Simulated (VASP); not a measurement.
## Te2Pd: single point with PBE

Te2Pd:

```xyz
3
Lattice="4.0701 0.0000 0.0000 -2.0350 3.5248 0.0000 0.0000 0.0000 5.2331" Properties=species:S:1:pos:R:3 pbc="T T T"
Te    0.0000    2.3499    1.3663
Te    2.0350    1.1749    3.8668
Pd    0.0000    0.0000    0.0000
```

The cell is a database's computed one.

- Program: VASP 6.6.1
- Task: single point
- Functional: PBE
- Potentials or basis: VASP PAW PBE potentials, release 64 (Te, Pd)
- Cutoff: 520 eV
- k mesh: 6 × 6 × 4
- Occupations: gaussian, width 0.1 eV
- Spin: no spin polarisation

- Pressure: 1.2 GPa
- Largest force: 0.077 eV/Å
- Band gap on the k mesh: none (metal or under the smearing width)

Forces in eV/Å, atoms in the order of the input:
```
Te   0.000  0.000  0.077
Te   0.000  0.000 -0.077
Pd   0.000  0.000  0.000
```

Stress tensor (GPa, compression positive):
```
1.44 0.00 0.00
0.00 1.44 0.00
0.00 0.00 0.69
```

Levels at points of the mesh, in eV from the Fermi level:
```tsv
k point	band 7	band 8	band 9	band 10	band 11	band 12	band 13	band 14	band 15	band 16
(0.00, 0.00, 0.00)	-3.37	-2.35	-0.12	-0.12	0.68	0.68	1.74	3.09	5.01	6.34
(0.50, 0.00, 0.00)	-3.15	-3.07	-3.00	-2.94	-2.40	0.01	2.18	3.90	5.75	6.07
(0.00, 0.00, 0.50)	-3.39	-1.96	-0.98	-0.87	-0.87	1.77	1.77	4.60	5.47	5.47
(0.50, 0.00, 0.50)	-3.17	-3.12	-2.84	-1.88	-0.40	0.17	1.20	4.70	4.96	6.67
```

Run time: 14 s on 1 thread of Intel(R) Xeon(R) 6975P-C (Granite Rapids), with other jobs on the host, peak memory 0.19 GiB.

Spin-orbit coupling is left out, which matters for the levels of Te.
